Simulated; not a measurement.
## SF₆ on several surfaces: where does it stick?

Plane-wave DFT, PBE+D3(BJ), scalar-relativistic PAW potentials, cutoff 420 eV, no spin-orbit coupling; no spin polarisation. One SF₆ on the relaxed slab of each surface, relaxed from 2 to 3 starts; the lowest end is kept. E_ads counts from the clean slab and the free molecule, negative is bound, no zero-point or thermal terms.

```csv
surface,area per molecule (Å²),slab thickness (Å)
"Nb (Im-3m)(110), top plane Nb",30,4.6
"Ta (Im-3m)(110), top plane Ta",31,4.6
"W (Im-3m)(100), top plane W",40,4.7
"Si₃N₄ (P6_3/m)(100), top plane Si closed with F",44,5.4
```

**Question.** Order the surfaces by binding, and say what becomes of the molecule.

**Answer.**
```csv
surface,E_ads (eV),ends as,lowest atom over the slab (Å)
"Nb (Im-3m)(110), top plane Nb",-7.31,F + F + F + SF₃,1.32
"W (Im-3m)(100), top plane W",-6.42,F + F + F + SF₃,1.56
"Ta (Im-3m)(110), top plane Ta",-0.31,one piece,3.22
"Si₃N₄ (P6_3/m)(100), top plane Si closed with F",-0.09,one piece,2.76
```

**Question.** What does that mean for selective growth or etching at 500 K?

**Answer.** Where it stays in one piece the residence time is τ = 10⁻¹³ s × exp(−E_ads/k_BT): Ta (Im-3m)(110), top plane Ta 10^-10 s, Si₃N₄ (P6_3/m)(100), top plane Si closed with F 10^-12 s. Where it came apart without a barrier in the relaxation, the energy is that of a reaction, and the way back is recombination. The spread of 7.22 eV between the strongest and the weakest surface is 168 k_BT, which favours Nb (Im-3m)(110), top plane Nb. Selectivity in a process also hangs on barriers, coverage, defects and the groups that really cover the surface; few starts were tried, so lower ends can exist.

Spin-orbit coupling, left out, matters for the members with heavy elements. Spin was left out for Nb (Im-3m)(110), top plane Nb, W (Im-3m)(100), top plane W, where a magnetic state may lie lower. Slabs are thin, meshes coarse (errors of a tenth or two of an eV), and their faces ideal or simply closed, not reconstructed as in a reactor.

Cost: about 400 core-minutes for the runs cited, on Arm Neoverse V2, Intel Xeon 6975P-C (Granite Rapids), AMD EPYC 7R43 (Zen 3) (shared hosts).